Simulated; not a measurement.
FeGe: the effect of functional

The system is FeGe.

```xyz
6
Lattice="4.9976 0.0000 0.0000 -2.4988 4.3281 0.0000 0.0000 0.0000 4.1158" Properties=species:S:1:pos:R:3 pbc="T T T"
Ge    2.4988    1.4427    2.0579
Ge    0.0000    2.8854    2.0579
Ge    0.0000    0.0000    0.0000
Fe   -1.2494    2.1640    0.0000
Fe    1.2494    2.1640    0.0000
Fe    2.4988    0.0000    0.0000
```

The cell is a database's computed one.

Alike in all runs:

* Program: an electronic-structure code
* Task: band structure
* Potentials or basis: all-electron LAPW, scalar-relativistic
* Cutoff: 280 eV (chosen from the basis error)
* Basis error allowed: 0.002 eV/atom
* k mesh: 6 × 6 × 7
* Occupations: fermi-dirac, width 0.05 eV
* Spin: collinear spin, ferromagnetic start
* Starting moments: [0.0, 0.0, 0.0, 3.0, 3.0, 3.0] μB

```csv
functional,pressure (GPa),moment (μB)
PBEsol,?,?
LDA,-14.7,4.06
r2SCAN,-0.8,6.63
```

Task: What does the run with functional PBEsol give?

Result: Pressure -10.2 GPa; moment 4.27 μB.

Wall-clock times with 6 atoms in the input: LDA band structure, 2 min; PBEsol band structure, 2.1 min; r2SCAN band structure, 2.7 min. They ran on 4 threads of Intel Xeon at 2.5 GHz (Skylake/Cascade Lake). This isn't a like-for-like benchmark. The hosts were shared, and the program was a development build.
